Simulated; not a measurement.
## A decomposition energy, worked out: NbC

Computed with an electronic-structure code, DFT PBE, scalar-relativistic, plane waves, PAW. All cells share a 420 eV cutoff and Γ-centred k meshes spaced at most about 0.3 Å⁻¹ (about 0.25 or finer for metals, 2π included). No spin polarisation.

The zero of energy is the elements' standard structures at the same level; no fitted shifts are applied.

These are static total energies at zero pressure. For metals, differences of a few meV/atom aren't resolved. The reference form of C is held partly by dispersion forces, which this level lacks.

A trial structure of NbC (reached from: random cell; relaxed: space group Fm-3m (No. 225), a = 4.485 Å) has a formation energy of -0.544 eV/atom. At its composition the lowest mixture among the elements and 4 reference phases computed alike (others may be missing) consists of these:

```json
{"phase": "C (solid)", "source": "element", "ΔE_f (eV/atom)": "0.000"}
{"phase": "Nb6C5 (C2/m)", "source": "Materials Project", "ΔE_f (eV/atom)": "-0.619"}
```

Question: Write the balanced decomposition and find its energy per atom, per formula unit and per mole of formula units.

Answer: Balancing Nb and C gives 6 NbC → C + Nb6C5. The left side holds 12 atoms, and the products take 1/12 (C) and 11/12 (Nb6C5) of them. The mixture therefore lies at 1/12 × (0.000) + 11/12 × (-0.619) = -0.567 eV/atom. The reaction energy is -0.567 − (-0.544) = -0.023 eV/atom. Times 2 atoms that is -0.046 eV per NbC, and times 96.485 it is -4 kJ per mole of NbC. Decomposition is downhill, so the trial structure is unstable against this mixture. A margin this small is within the errors of the functional.
